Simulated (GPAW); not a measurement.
The system is ZnS.

```
CELL_PARAMETERS angstrom
0.00000 2.70200 2.70200
2.70200 0.00000 2.70200
2.70200 2.70200 0.00000
ATOMIC_POSITIONS crystal
Zn 0.75000 0.75000 0.75000
S 0.00000 0.00000 0.00000
```

| Property | Result |
| --- | --- |
| Program | GPAW 26.7.0 |
| Task | relaxation of cell and atoms |
| Functional | revPBE |
| Dispersion | D3(BJ) |
| Potentials or basis | the program's PAW data sets (release 1.2.1) made for this functional |
| Cutoff | 600 eV |
| Basis | pw |
| k mesh | 9 × 9 × 9 |
| Occupations | fermi-dirac, width 0.05 eV |
| Spin | no spin polarisation |

At the start: pressure -1.9 GPa; volume 19.73 Å³/atom.

Q: Where does the relaxation end?

A: Over 3 steps the energy falls by 3.0 meV/atom and the volume is 19.20 Å³/atom (-2.7 %); space group F-43m (No. 216, to 0.05 Å).

Step by step:
```csv
step,energy change (eV),largest force (eV/Å),pressure (GPa),volume (Å³)
1,0.0000,0.0000,-1.94,39.45
2,-0.0021,0.0000,-1.58,39.25
3,-0.0059,0.0000,0.06,38.40
```

Final structure:
```xyz
2
Lattice="0.0000 2.6778 2.6778 2.6778 0.0000 2.6778 2.6778 2.6778 0.0000" Properties=species:S:1:pos:R:3 pbc="T T T"
Zn    4.0167    4.0167    4.0167
S     0.0000    0.0000    0.0000
```

Caveat: the real-space grid changes only in steps as the cell moves.

Time and hardware: the revPBE+D3(BJ) cell relaxation behind this (2 atoms in its input) took 45 s of wall time on one thread of Arm Neoverse V2. The host was shared, so the time is rough.
